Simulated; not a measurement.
Crystal: ZrO2.

```
CELL_PARAMETERS angstrom
6.63501 -1.99278 0.00000
6.63501 1.99278 0.00000
-2.07637 0.00000 6.74435
ATOMIC_POSITIONS crystal
Zr 0.89898 0.89898 0.78825
Zr 0.80723 0.80723 0.21205
Zr 0.19277 0.19277 0.78795
Zr 0.10102 0.10102 0.21175
O 0.94100 0.94100 0.12189
O 0.35592 0.35592 0.79075
O 0.87017 0.87017 0.49545
O 0.73976 0.73976 0.85403
O 0.26024 0.26024 0.14597
O 0.12983 0.12983 0.50455
O 0.64408 0.64408 0.20925
O 0.05900 0.05900 0.87811
```

The cell comes from a database or a generator and needn't be the stable form of this composition.

```yaml
Program: an electronic-structure code
Task: relaxation of cell and atoms
Functional: revPBE
Potentials_or_basis: built-in PAW
Cutoff: "420 eV (not typed: the program's choice for these potentials)"
k_mesh: 7 × 7 × 4
Occupations: fermi-dirac, width 0.05 eV
Spin: no spin polarisation
```

At the start: volume 14.86 Å³/atom.

Task: Where does the relaxation end?

Result: It ends after 9 steps and the volume is 15.29 Å³/atom (+2.9 %); space group C2/m (No. 12, to 0.05 Å).

Step by step:
| step | energy change (eV) | largest force (eV/Å) | volume (Å³) |
| --- | --- | --- | --- |
| 1 | 0.0000 | 0.1288 | 178.35 |
| 2 | -0.0561 | 0.0770 | 184.38 |
| 3 | -0.0631 | 0.0432 | 183.35 |
| 4 | -0.0636 | 0.0280 | 183.22 |
| 5 | -0.0635 | 0.0219 | 183.30 |
| 6 | -0.0636 | 0.0054 | 183.31 |
| 7 | -0.0816 | 0.0044 | 183.31 |
| 8 | -0.0811 | 0.0028 | 183.50 |
| 9 | -0.0817 | 0.0028 | 183.50 |

Final structure:
```yaml
crystal:
  lattice:
    - [6.68701, -2.01287, -0.00309]
    - [6.68701, 2.01287, -0.00309]
    - [-2.09579, 0.00000, 6.81758]
  atoms:
    - { symbol: Zr, position: [0.89897, 0.89897, 0.78809] }
    - { symbol: Zr, position: [0.80770, 0.80770, 0.21445] }
    - { symbol: Zr, position: [0.19230, 0.19230, 0.78555] }
    - { symbol: Zr, position: [0.10103, 0.10103, 0.21191] }
    - { symbol: O, position: [0.94144, 0.94144, 0.12343] }
    - { symbol: O, position: [0.35606, 0.35606, 0.78928] }
    - { symbol: O, position: [0.87023, 0.87023, 0.49601] }
    - { symbol: O, position: [0.73886, 0.73886, 0.85107] }
    - { symbol: O, position: [0.26114, 0.26114, 0.14893] }
    - { symbol: O, position: [0.12977, 0.12977, 0.50399] }
    - { symbol: O, position: [0.64394, 0.64394, 0.21072] }
    - { symbol: O, position: [0.05856, 0.05856, 0.87657] }
```

Caveat: the plane-wave basis is chosen anew once the cell has moved, so the energies of steps on either side of that aren't comparable; the pressure holds a Pulay correction of +0.5 GPa for the finite cutoff; the PAW data sets come from PBE, with cores solved anew for the run's functional, which leaves a small shift of forces and pressure.

Time and hardware: a run of the revPBE cell relaxation behind this (12 atoms in its input) needed 2.1 min (wall time) on 4 threads of Arm Neoverse V1, with a peak memory of 0.91 GiB. Command: `dft run input.yaml --threads 4 --pin off --max-ram 11264MiB --backend cpu --events-out ev --progress --plain --runs-dir out`. The host was shared, so the time is rough. The program was a development build.
